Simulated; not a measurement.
**TaRu: a hydrostatic pressure series**

An exercise on one series of results from a longer session: the logs are not shown, and one member is left open.

Method: DFT r2SCAN, scalar-relativistic, plane waves, PAW.

1 further run of the same task is left out (set aside as unsound or not needed).

## The structure to begin with

Symmetry: Pm-3m, No. 221, cubic system. Conventional cell: a = 3.155 Å, b = 3.155 Å, c = 3.155 Å, α = 90.00°, β = 90.00°, γ = 90.00°. Around Ta (site symmetry m-3m) lie 8 Ru at 2.73 Å. Ru (site symmetry m-3m) is surrounded by 8 Ta at 2.73 Å.

As a file:

```
Ta Ru
1.0
     3.15486    0.00000    0.00000
     0.00000    3.15486    0.00000
     0.00000    0.00000    3.15486
Ta Ru
1 1
Direct
  0.50000 0.50000 0.50000
  0.00000 0.00000 0.00000
```

It is the result of an earlier relaxation at this level (volume 15.70 Å³/atom; gap on the mesh: none (metal)).

The first run:

Contents of input.yaml:

```yaml
crystal:
  lattice:
    - [3.1845642465, 0.0, 0.0]
    - [0.0, 3.1845642465, 0.0]
    - [0.0, 0.0, 3.1845642465]
  atoms:
    - { symbol: Ta, position: [0.5, 0.5, 0.5] }
    - { symbol: Ru, position: [0.0, 0.0, 0.0] }
basis:
  ecutwfc: 500
kpoints:
  mp_grid: { grid: [14, 14, 14] }
hamiltonian:
  xc: r2scan
scf:
  occupations: { method: gaussian, width: 0.1 }
output:
  forces: true
  stress: true
  eigenvalues: true
relax:
  adjacent_minimum: "off"
  f_tol: 0.008
  max_steps: 50
  cell: { stress_tol: 0.08, p_target: -3.0 }
```

Started as:

```sh
$ dft run input.yaml --threads 1 --pin off --max-ram 2560MiB --backend cpu --events-out ev --progress --plain --runs-dir out
```

Steps of the session up to this table: Target pressure -3 GPa; Target pressure 3 GPa; Relaxing at 8 GPa; 15 GPa; 30 GPa; 60 GPa.

One table of the session follows, with a row left open; its other results are not shown here.

Lengths are those of the vectors of the cell that was run:

| P (GPa) | V (Å³/atom) | a (Å) | b (Å) | c (Å) | ΔH (eV/atom) |
| --- | --- | --- | --- | --- | --- |
| -3 | 15.88 | 3.167 | 3.167 | 3.167 | -0.296 |
| 0 | 15.70 | 3.155 | 3.155 | 3.155 | 0.000 |
| 3 | ? | ? | ? | ? | ? |
| 8 | 15.26 | 3.125 | 3.125 | 3.125 | 0.773 |
| 15 | 14.93 | 3.102 | 3.102 | 3.102 | 1.432 |
| 30 | 14.31 | 3.059 | 3.059 | 3.059 | 2.799 |
| 60 | 13.37 | 2.990 | 2.990 | 2.990 | 5.385 |

**Question.** Estimate the row for P (GPa) = 3.

Worked estimate for «V (Å³/atom)». A straight line through the neighbours (0, 15.70) and (8, 15.26) gives 15.70 + (15.26 − 15.70) × (3 − 0) / (8 − 0) = 15.54; a parabola fitted to 4 rows on both sides gives 15.53.

As computed: V (Å³/atom): 15.53; a (Å): 3.143; b (Å): 3.143; c (Å): 3.143; ΔH (eV/atom): 0.292. In «V (Å³/atom)» the line misses by +0.01 and the parabola by 0.00.

ΔH is E + PV over the energy at zero pressure; a, b and c are the vectors of the computed cell. 

Caveats from the session: Other structures may take over in this range; these runs cannot find them.

Run times: 7 timed runs behind this (inputs of 2 atoms) needed 27 to 45 s of wall time each (median 28 s), on one thread of Arm Neoverse V2 or Intel Xeon Platinum 8259CL (Skylake/Cascade Lake). For example: r2SCAN cell relaxation, 45 s. The hosts were shared with other jobs. The program was a development build.
